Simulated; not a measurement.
**ZnO with Sb replacing O, one structure, two calculations**

Cell: a supercell of ZnO (wurtzite type, P6_3mc) built from a structure deposited in the COD, with the ions relaxed around the defect (PBE).

```cif
data_structure
_symmetry_space_group_name_H-M 'P 1'
_symmetry_Int_Tables_number 1
_cell_length_a 6.4986
_cell_length_b 9.7479
_cell_length_c 10.4114
_cell_angle_alpha 90.000
_cell_angle_beta 90.000
_cell_angle_gamma 120.000
_cell_volume 571.18
loop_
_atom_site_label
_atom_site_type_symbol
_atom_site_fract_x
_atom_site_fract_y
_atom_site_fract_z
_atom_site_occupancy
Zn1 Zn 0.14921 0.24061 0.27607 1
Zn2 Zn 0.16138 0.22618 0.73357 1
Zn3 Zn 0.18311 0.56433 0.24982 1
Zn4 Zn 0.17057 0.55848 0.75930 1
Zn5 Zn 0.11708 0.83738 0.27401 1
Zn6 Zn 0.15699 0.87692 0.72837 1
Zn7 Zn 0.71419 0.25082 0.27157 1
Zn8 Zn 0.68288 0.23046 0.73291 1
Zn9 Zn 0.64992 0.54109 0.24764 1
Zn10 Zn 0.66732 0.55658 0.75899 1
Zn11 Zn 0.67345 0.89516 0.24308 1
Zn12 Zn 0.66639 0.88775 0.76145 1
Zn13 Zn 0.33328 0.10656 0.92907 1
Zn14 Zn 0.33454 0.10997 0.49509 1
Zn15 Zn 0.32911 0.43821 0.99807 1
Zn16 Zn 0.34204 0.45432 0.50733 1
Zn17 Zn 0.32940 0.78165 0.00025 1
Zn18 Zn 0.34496 0.77577 0.50343 1
Zn19 Zn 0.83893 0.11822 0.99853 1
Zn20 Zn 0.82408 0.10116 0.50355 1
Zn21 Zn 0.83180 0.44033 0.00055 1
Zn22 Zn 0.84494 0.45817 0.50500 1
Zn23 Zn 0.84095 0.77938 0.00212 1
Zn24 Zn 0.81546 0.77274 0.50285 1
Sb25 Sb 0.32459 0.09883 0.16717 1
O26 O 0.33495 0.11051 0.69235 1
O27 O 0.32393 0.44351 0.18885 1
O28 O 0.33886 0.45146 0.69398 1
O29 O 0.33750 0.77998 0.19092 1
O30 O 0.34290 0.77515 0.69032 1
O31 O 0.83729 0.12039 0.19185 1
O32 O 0.82595 0.10201 0.68992 1
O33 O 0.85415 0.45868 0.19109 1
O34 O 0.84331 0.45604 0.69212 1
O35 O 0.80839 0.76219 0.19177 1
O36 O 0.81844 0.77352 0.68990 1
O37 O 0.16469 0.22751 0.46123 1
O38 O 0.15972 0.22585 0.92298 1
O39 O 0.17091 0.55700 0.43919 1
O40 O 0.16961 0.55684 0.94680 1
O41 O 0.15856 0.87910 0.45920 1
O42 O 0.15171 0.87105 0.91742 1
O43 O 0.67972 0.23036 0.45825 1
O44 O 0.68579 0.22961 0.92209 1
O45 O 0.66519 0.55430 0.43786 1
O46 O 0.66558 0.55386 0.94686 1
O47 O 0.66712 0.88881 0.43355 1
O48 O 0.66915 0.89117 0.94982 1
```

Atom numbers follow the list; atoms alike are taken as one site, whose name carries the number of the first.

First run. Level of theory: DFT, PBE, plane waves and PAW, scalar-relativistic, collinear spin, 420 eV cutoff, Γ-centred 3×2×2 k-points, Fermi–Dirac smearing 0.01 eV. Start moments as typed (μB): 1 on each Sb, none on the rest.

```json
{"site": "Zn1", "atom": "1", "V_zz (10²¹ V/m²)": "6.53", "η": "0.56", "m (μB)": "0.01"}
{"site": "Zn3", "atom": "3", "V_zz (10²¹ V/m²)": "-1.36", "η": "0.88", "m (μB)": "0.01"}
{"site": "Zn5", "atom": "5", "V_zz (10²¹ V/m²)": "7.25", "η": "0.26", "m (μB)": "0.02"}
{"site": "Zn7", "atom": "7", "V_zz (10²¹ V/m²)": "5.41", "η": "0.65", "m (μB)": "0.00"}
{"site": "Zn11", "atom": "11", "V_zz (10²¹ V/m²)": "-1.80", "η": "0.91", "m (μB)": "0.00"}
{"site": "Zn13", "atom": "13", "V_zz (10²¹ V/m²)": "4.86", "η": "0.22", "m (μB)": "0.00"}
{"site": "Zn17", "atom": "17", "V_zz (10²¹ V/m²)": "2.01", "η": "0.99", "m (μB)": "0.00"}
{"site": "Zn20", "atom": "20", "V_zz (10²¹ V/m²)": "-2.28", "η": "0.44", "m (μB)": "0.00"}
{"site": "Sb", "atom": "25", "V_zz (10²¹ V/m²)": "30.8", "η": "0.70", "m (μB)": "0.08"}
{"site": "O29", "atom": "29", "V_zz (10²¹ V/m²)": "2.07", "η": "0.25", "m (μB)": "0.05"}
{"site": "O31", "atom": "31", "V_zz (10²¹ V/m²)": "-2.32", "η": "0.49", "m (μB)": "0.00"}
{"site": "O35", "atom": "35", "V_zz (10²¹ V/m²)": "2.36", "η": "0.69", "m (μB)": "0.02"}
{"site": "O38", "atom": "38", "V_zz (10²¹ V/m²)": "3.08", "η": "0.91", "m (μB)": "0.02"}
{"site": "O41", "atom": "41", "V_zz (10²¹ V/m²)": "-2.24", "η": "0.88", "m (μB)": "0.02"}
```

Second run. The same atoms and settings, except that the functional is r2SCAN and the cutoff is 500 eV.

Task: What does the second run give?

Result: 

```csv
site,atom,V_zz,η,change of V_zz,m (μB)
Zn1,1,6.37,0.56,-0.16,0.01
Zn3,3,1.53,1.00,–,0.00
Zn5,5,6.22,0.32,-1.03,0.01
Zn7,7,4.87,0.71,-0.54,0.00
Zn11,11,1.91,0.99,–,0.00
Zn13,13,4.46,0.24,-0.40,0.00
Zn17,17,-2.07,0.96,–,0.00
Zn20,20,-2.33,0.42,-0.05,0.00
Sb,25,35.8,0.29,+5.02,0.06
O29,29,2.24,0.41,+0.17,0.04
O31,31,-2.16,0.72,+0.16,-0.01
O35,35,2.61,0.92,+0.25,0.01
O38,38,-3.17,0.99,–,0.02
O41,41,-2.59,0.73,-0.35,0.01
```

The largest change of V_zz along a kept axis is on Sb, from 30.8 to 35.8. In per cent, |V_zz| changes by -14 to +2 on Zn, +16 on Sb, -7 to +15 on O (all sites that start above 2, bar those whose gradient vanishes or changes sign or whose main axis turns by over 40°). Where |V_zz| stays above 0.1 and the axes keep their order, η moves most on Sb, from 0.70 to 0.29. On O38, Zn17, Zn11, Zn3 the largest principal value lies along another axis in the second run, so the two V_zz can't be compared directly. The table leaves out 34 of the 48 sites, with |V_zz| up to 3.98; their tensors move by 0.40 at most along any direction. The statements above cover all sites.

The defect repeats with the cell of 48 atoms, so it feels its images: sites between two images don't show the values beside a lone defect, and zeros or small values of η there can come from the images' arrangement. O and Zn carry a gradient in the pure host already, so the values there aren't the defect's effect alone. The shape of the repeated cell lowers the symmetry of the defect's site from 3m to 1, so η and the spread among like neighbours partly reflect the cell. The defect cell has no gap above 0.1 eV on its mesh, so the values can hang on the smearing and the k-mesh. Without spin–orbit coupling (the program notes it for Sb) the gradients can shift by some per cent, and by up to a factor of two as the program warns. The run lost most of its start moments on Sb; a state with other moments may lie lower.
For the first run: With these PAW files V_zz is typically within 2 to 3 % of all-electron values, but misses above 10 % occur on Sb. The cell keeps the host's lattice, and with the defect in it the PBE pressure is 10 GPa.
For the second run: The program didn't check the stability of this electronic state in full, so a lower one may lie near. With these PAW files V_zz is typically within 2 to 3 % of all-electron values, but misses above 10 % occur on Sb, Zn.

Of two timed runs behind this (inputs of 48 atoms), the shorter took 2.5 min of wall time and the longer 6.8 min, on 4 threads of Intel Xeon 6975P-C (Granite Rapids). Launch command: `dft run input.yaml --threads 4 --pin off --max-ram 10240MiB --backend cpu --events-out ev --progress --plain --runs-dir out`. The machines were shared with other jobs. The program was a development build.
